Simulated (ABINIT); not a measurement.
# RuN (F-43m) in ABINIT: single point with PBE

Aim: the single point of RuN with PBE.

Everything below comes from runs of ABINIT 10.8.3 (patched build). Logs are shortened: lines on timing, memory, paths and dates and some standing lists are left out, and cuts for length are marked. The log counts tension as positive stress, the text compression.

## 1. Starting point

The structure is cubic, space group F-43m (No. 216). Conventional cell: a = 4.564 Å, b = 4.564 Å, c = 4.564 Å, α = 90.00°, β = 90.00°, γ = 90.00°. Ru (site symmetry -43m) is surrounded by 4 N at 1.98 Å. N (site symmetry -43m) has 4 Ru at 1.98 Å as nearest neighbours.

The cell comes from a database or a generator and needn't be the stable form of this composition.

## 2. Single point, PBE

Contents of run.abi:

```
pp_dirpath "./"
pseudos "Ru.upf, N.upf"

acell 3*1.0
rprim
     0.0000000000     4.3126139089     4.3126139089
     4.3126139089     0.0000000000     4.3126139089
     4.3126139089     4.3126139089     0.0000000000
ntypat 2
znucl 44 7
natom 2
typat 1 2
xcart
     0.0000000000     0.0000000000     0.0000000000
     1.1410685000     1.1410685000     1.1410685000 Angstrom

ecut 35.0

kptopt 1
ngkpt 8 8 8
nshiftk 1
shiftk 0.0 0.0 0.0

ixc 11

nband 15
occopt 3
tsmear 0.00183747

nstep 100
tolvrs 1.0e-10

iomode 3
prtwf 0
prtden 0
prteig 0
prtebands 0
enunit 1
```

Potentials or basis: PseudoDojo NC SR PBE v0.4.1 standard.

Launch:

```sh
$ mpirun --bind-to none -np 4 abinit run.abi > log 2>&1
```

run.abo:

```text
.Version 10.8.3 of ABINIT
 Symmetries : space group F-4 3 m (#216); Bravais cF (face-center cubic)
================================================================================
 Values of the parameters that define the memory need of the present run
     intxc =       0    ionmov =       0      iscf =       7    lmnmax =       6
     lnmax =       6     mgfft =      36  mpssoang =       3    mqgrid =    3001
     natom =       2  nloc_mem =       1    nspden =       1   nspinor =       1
    nsppol =       1      nsym =      24    n1xccc =    2501    ntypat =       2
    occopt =       3   xclevel =       2
       mpw =        1604          nfft =       46656          nkpt =          29
================================================================================
================================================================================

--------------------------------------------------------------------------------
------------- Echo of variables that govern the present computation ------------
--------------------------------------------------------------------------------
 -outvars: echo values of preprocessed input variables --------
            acell      1.0000000000E+00  1.0000000000E+00  1.0000000000E+00 Bohr
              amu      1.01070000E+02  1.40067400E+01
             ecut      3.50000000E+01 Hartree
           enunit           1
              ixc          11
         kptrlatt        8    0    0      0    8    0      0    0    8
          kptrlen      4.87916566E+01
            natom           2
            nband          15
            ngfft          36      36      36
             nkpt          29
            nstep         100
             nsym          24
           ntypat           2
           occopt           3
           prtden           0
        prtebands           0
           prteig           0
            prtwf           0
            rprim      0.0000000000E+00  4.3126139089E+00  4.3126139089E+00
                       4.3126139089E+00  0.0000000000E+00  4.3126139089E+00
                       4.3126139089E+00  4.3126139089E+00  0.0000000000E+00
          spgroup         216
           tolvrs      1.00000000E-10
           tsmear      1.83747000E-03 Hartree
            typat      1  2
           xangst      0.0000000000E+00  0.0000000000E+00  0.0000000000E+00
                       1.1410684992E+00  1.1410684992E+00  1.1410684992E+00
            xcart      0.0000000000E+00  0.0000000000E+00  0.0000000000E+00
                       2.1563069545E+00  2.1563069545E+00  2.1563069545E+00
             xred      0.0000000000E+00  0.0000000000E+00  0.0000000000E+00
                       2.5000000000E-01  2.5000000000E-01  2.5000000000E-01
            znucl       44.00000    7.00000

================================================================================

 chkinp: Checking input parameters for consistency.

================================================================================
== DATASET  1 ==================================================================

--- !DatasetInfo
iteration_state: {dtset: 1, }
dimensions: {natom: 2, nkpt: 29, mband: 15, nsppol: 1, nspinor: 1, nspden: 1, mpw: 1604, }
cutoff_energies: {ecut:  35.0, pawecutdg:  -1.0, }
electrons: {nelect:   2.10000000E+01, charge:   0.00000000E+00, occopt:   3.00000000E+00, tsmear:   1.83747000E-03, }
meta: {optdriver: 0, ionmov: 0, optcell: 0, iscf: 7, paral_kgb: 0, }
...

 Exchange-correlation functional for the present dataset will be:
  GGA: Perdew-Burke-Ernzerhof functional - ixc=11
  J.P.Perdew, K.Burke, M.Ernzerhof, PRL 77, 3865 (1996)

 Real(R)+Recip(G) space primitive vectors, cartesian coordinates (Bohr,Bohr^-1):
 R(1)=  0.0000000  4.3126139  4.3126139  G(1)= -0.1159390  0.1159390  0.1159390
 R(2)=  4.3126139  0.0000000  4.3126139  G(2)=  0.1159390 -0.1159390  0.1159390
 R(3)=  4.3126139  4.3126139  0.0000000  G(3)=  0.1159390  0.1159390 -0.1159390
 Unit cell volume ucvol=  1.6041750E+02 bohr^3
 Angles (23,13,12)=  6.00000000E+01  6.00000000E+01  6.00000000E+01 degrees

 getcut: wavevector=  0.0000  0.0000  0.0000  ngfft=  36  36  36
         ecut(hartree)=     35.000   => boxcut(ratio)=   2.21640

 getcut : COMMENT -
  Note that boxcut > 2.2 ; recall that boxcut=Gcut(box)/Gcut(sphere) = 2
  is sufficient for exact treatment of convolution.
  Such a large boxcut is a waste : you could raise ecut
  e.g. ecut=   42.983681 Hartrees makes boxcut=2

--- Pseudopotential description ------------------------------------------------
- pspini: atom type   1  psp file is ./Ru.upf
12 -101130 2 -1 1584                          pspcod,pspxc,lmax,lloc,mmax
     nproj     2     2     2

- pspini: atom type   2  psp file is ./N.upf
12 -101130 1 -1 1058                          pspcod,pspxc,lmax,lloc,mmax
     nproj     2     2     0

   5.31912661E+02                                ecore*ucvol(ha*bohr**3)
--------------------------------------------------------------------------------

================================================================================

--- !BeginCycle
iteration_state: {dtset: 1, }
solver: {iscf: 7, nstep: 100, nline: 4, wfoptalg: 0, }
tolerances: {tolvrs: 1.00E-10, }
...

     iter   Etot(hartree)      deltaE(h)  residm     vres2
 ETOT  1  -111.10503094412    -1.111E+02 3.526E-01 1.303E+03
 ETOT  2  -110.02155019049     1.083E+00 1.324E-02 6.232E+03
 ETOT  3  -111.43298575285    -1.411E+00 1.522E-02 9.661E+00
 ETOT  4  -111.43501016319    -2.024E-03 2.587E-03 1.680E+00
 ETOT  5  -111.43514137809    -1.312E-04 6.617E-04 6.543E-01
 ETOT  6  -111.43529246425    -1.511E-04 3.653E-04 1.600E-02
 ETOT  7  -111.43529553689    -3.073E-06 1.215E-04 1.875E-03
 ETOT  8  -111.43529594960    -4.127E-07 6.674E-05 2.285E-05
 ETOT  9  -111.43529595439    -4.797E-09 2.235E-05 2.251E-07
 ETOT 10  -111.43529595444    -4.785E-11 1.223E-05 1.052E-09
 ETOT 11  -111.43529595444     1.037E-12 4.154E-06 2.216E-10
 ETOT 12  -111.43529595444    -4.263E-13 2.267E-06 6.055E-14

 At SCF step   12       vres2   =  6.05E-14 < tolvrs=  1.00E-10 =>converged.

 Cartesian components of stress tensor (hartree/bohr^3)
  sigma(1 1)=  1.67704516E-04  sigma(3 2)=  0.00000000E+00
  sigma(2 2)=  1.67704516E-04  sigma(3 1)=  0.00000000E+00
  sigma(3 3)=  1.67704516E-04  sigma(2 1)=  0.00000000E+00

--- !ResultsGS
iteration_state: {dtset: 1, }
comment   : Summary of ground state results
lattice_vectors:
- [  0.0000000,   4.3126139,   4.3126139, ]
- [  4.3126139,   0.0000000,   4.3126139, ]
- [  4.3126139,   4.3126139,   0.0000000, ]
lattice_lengths: [   6.09896,    6.09896,    6.09896, ]
lattice_angles: [ 60.000,  60.000,  60.000, ] # degrees, (23, 13, 12)
lattice_volume:   1.6041750E+02
convergence: {deltae: -4.263E-13, res2:  6.055E-14, residm:  2.267E-06, diffor: null, }
etotal    :  -1.11435296E+02
entropy   :   0.00000000E+00
fermie    :   4.40453740E-01
cartesian_stress_tensor: # hartree/bohr^3
- [  1.67704516E-04,   0.00000000E+00,   0.00000000E+00, ]
- [  0.00000000E+00,   1.67704516E-04,   0.00000000E+00, ]
- [  0.00000000E+00,   0.00000000E+00,   1.67704516E-04, ]
pressure_GPa:  -4.9340E+00
xred      :
- [  0.0000E+00,   0.0000E+00,   0.0000E+00, Ru]
- [  2.5000E-01,   2.5000E-01,   2.5000E-01,  N]
cartesian_forces: # hartree/bohr
- [  0.00000000E+00,   0.00000000E+00,   0.00000000E+00, ]
- [  0.00000000E+00,   0.00000000E+00,   0.00000000E+00, ]
force_length_stats: {min:   0.00000000E+00, max:   0.00000000E+00, mean:   0.00000000E+00, }
...

 Integrated electronic density in atomic spheres:
 ------------------------------------------------
 Atom  Sphere_radius  Integrated_density
    1        2.00000         12.97489285
    2        2.00000          5.33734994
================================================================================

 ----iterations are completed or convergence reached----

 Mean square residual over all n,k,spin=   57.060E-10; max=  22.671E-07
 reduced coordinates (array xred) for    2 atoms
       0.000000000000      0.000000000000      0.000000000000
       0.250000000000      0.250000000000      0.250000000000
 rms dE/dt=  5.3853E-28; max dE/dt=  5.3853E-28; dE/dt below (all hartree)
    1      -0.000000000000     -0.000000000000      0.000000000000
    2      -0.000000000000     -0.000000000000      0.000000000000

 cartesian coordinates (angstrom) at end:
    1      0.00000000000000     0.00000000000000     0.00000000000000
    2      1.14106849923248     1.14106849923248     1.14106849923248

 cartesian forces (hartree/bohr) at end:
    1      0.00000000000000     0.00000000000000     0.00000000000000
    2      0.00000000000000     0.00000000000000     0.00000000000000
 frms,max,avg= 0.0000000E+00 0.0000000E+00   0.000E+00  0.000E+00  0.000E+00 h/b

 cartesian forces (eV/Angstrom) at end:
    1      0.00000000000000     0.00000000000000     0.00000000000000
    2      0.00000000000000     0.00000000000000     0.00000000000000
 frms,max,avg= 0.0000000E+00 0.0000000E+00   0.000E+00  0.000E+00  0.000E+00 e/A
 length scales=  1.000000000000  1.000000000000  1.000000000000 bohr
              =  0.529177210544  0.529177210544  0.529177210544 angstroms
 Fermi (or HOMO) energy (eV) =  11.98536   Average Vxc (eV)= -12.69164
 Eigenvalues (   eV  ) for nkpt=  29  k points:
 kpt#   1, nband= 15, wtk=  0.00195, kpt=  0.0000  0.0000  0.0000 (reduced coord)
 -61.21760  -31.17389  -31.17389  -31.17389   -4.70994    5.06476    5.06476    5.06476
  10.37722   10.37722   13.29860   16.33261   16.33261   16.33261   26.78530
 prteigrs : prtvol=0 or 1, do not print more k-points.

--- !EnergyTerms
iteration_state     : {dtset: 1, }
comment             : Components of total free energy in Hartree
kinetic             :  3.96131726992742E+01
hartree             :  2.14421271801531E+01
xc                  : -2.00743397133734E+01
Ewald energy        : -8.21228162290909E+01
psp_core            :  3.31580204271925E+00
local_psp           : -8.04673519413502E+01
non_local_psp       :  6.85863618145419E+00
internal            : -1.11434769780214E+02
'-kT*entropy'       : -5.26174226172283E-04
total_energy        : -1.11435295954440E+02
total_energy_eV     : -3.03230887965147E+03
band_energy         : -8.45675878398733E+00
...

 Cartesian components of stress tensor (hartree/bohr^3)
  sigma(1 1)=  1.67704516E-04  sigma(3 2)=  0.00000000E+00
  sigma(2 2)=  1.67704516E-04  sigma(3 1)=  0.00000000E+00
  sigma(3 3)=  1.67704516E-04  sigma(2 1)=  0.00000000E+00

-Cartesian components of stress tensor (GPa)         [Pressure= -4.9340E+00 GPa]
- sigma(1 1)=  4.93403721E+00  sigma(3 2)=  0.00000000E+00
- sigma(2 2)=  4.93403721E+00  sigma(3 1)=  0.00000000E+00
- sigma(3 3)=  4.93403721E+00  sigma(2 1)=  0.00000000E+00

== END DATASET(S) ==============================================================
================================================================================

 -outvars: echo values of variables after computation  --------
            acell      1.0000000000E+00  1.0000000000E+00  1.0000000000E+00 Bohr
           etotal     -1.1143529595E+02
            fcart      0.0000000000E+00  0.0000000000E+00  0.0000000000E+00
                       0.0000000000E+00  0.0000000000E+00  0.0000000000E+00
            rprim      0.0000000000E+00  4.3126139089E+00  4.3126139089E+00
                       4.3126139089E+00  0.0000000000E+00  4.3126139089E+00
                       4.3126139089E+00  4.3126139089E+00  0.0000000000E+00
           strten      1.6770451616E-04  1.6770451616E-04  1.6770451616E-04
                       0.0000000000E+00  0.0000000000E+00  0.0000000000E+00
           xangst      0.0000000000E+00  0.0000000000E+00  0.0000000000E+00
                       1.1410684992E+00  1.1410684992E+00  1.1410684992E+00
             xred      0.0000000000E+00  0.0000000000E+00  0.0000000000E+00
                       2.5000000000E-01  2.5000000000E-01  2.5000000000E-01
 Calculation completed.
```

Wall time 8.4 s (4 MPI ranks of Arm Neoverse V2, shared host); peak memory 0.24 GiB.

What came out:

```
Free energy                                           : -3032.3089 eV
Band gap on the k mesh                                : none (metal or under the smearing width)
Valence electrons inside the program's atomic spheres : Ru 12.97; N 5.34
```

Levels at points of the mesh, in eV from the Fermi level:
| k point | band 8 | band 9 | band 10 | band 11 | band 12 | band 13 |
| --- | --- | --- | --- | --- | --- | --- |
| (0.00, 0.00, 0.00) | -6.92 | -1.61 | -1.61 | 1.31 | 4.35 | 4.35 |
| (0.50, 0.00, 0.00) | -6.27 | -1.12 | -1.12 | -0.72 | 2.60 | 2.60 |
| (0.50, 0.50, 0.00) | -4.66 | -2.67 | -0.64 | 0.27 | 0.68 | 0.68 |

Caveat: the cutoff is too short for stress, so the log's stress isn't used.
